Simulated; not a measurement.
Wanted: the native input for a run.

| Property | Result |
| --- | --- |
| Task | band structure |
| Functional | PBE |
| Potentials or basis | built-in PAW |
| Cutoff | 420 eV (not typed: the program's choice for these potentials) |
| k mesh | 6 × 6 × 6 |
| Occupations | fermi-dirac, width 0.05 eV |
| Spin | spin-orbit coupling, no magnetisation |
| Path | [["G", "X", "M", "G", "R", "X"], ["M", "R"]] |
| Points for each segment of the path | 14 |

The system is InRh.

```xyz
2
Lattice="3.1960 0.0000 0.0000 0.0000 3.1960 0.0000 0.0000 0.0000 3.1960" Properties=species:S:1:pos:R:3 pbc="T T T"
In    1.5980    1.5980    1.5980
Rh    0.0000    0.0000    0.0000
```

The input as run:

input.yaml

```yaml
crystal:
  lattice:
    - [3.196, 0.0, 0.0]
    - [0.0, 3.196, 0.0]
    - [0.0, 0.0, 3.196]
  atoms:
    - { symbol: In, position: [0.5, 0.5, 0.5] }
    - { symbol: Rh, position: [0.0, 0.0, 0.0] }
hamiltonian:
  xc: pbe
  pseudopotentials: { kind: paw_fr }
magnetization:
  noncollinear: true
  spin_orbit: true
kpoints:
  mp_grid: { grid: [6, 6, 6] }
  band_path:
    path:
      - [[0.0, 0.0, 0.0], [0.0, 0.5, 0.0], [0.5, 0.5, 0.0], [0.0, 0.0, 0.0], [0.5, 0.5, 0.5], [0.0, 0.5, 0.0]]
      - [[0.5, 0.5, 0.0], [0.5, 0.5, 0.5]]
    npoints: 14
scf:
  occupations: { method: fermi_dirac, width: 0.05 }
  n_extra_bands: 6
output:
  forces: true
  stress: true
  eigenvalues: true
  fatbands: false
```

Potentials or basis: built-in PAW.

Run with:

```bash
$ dft run input.yaml --threads 2 --pin off --max-ram 5632MiB --backend cpu --events-out ev --progress --plain --runs-dir out
```

It gave:

```json
{
  "Pressure": "6.3 GPa",
  "Band gap on the k mesh": "none (metal or under the smearing width)"
}
```

Run time: 14 s on 2 threads of Intel(R) Xeon(R) Processor @ 2.50GHz (Skylake/Cascade Lake), on a shared host, peak memory 0.47 GiB.
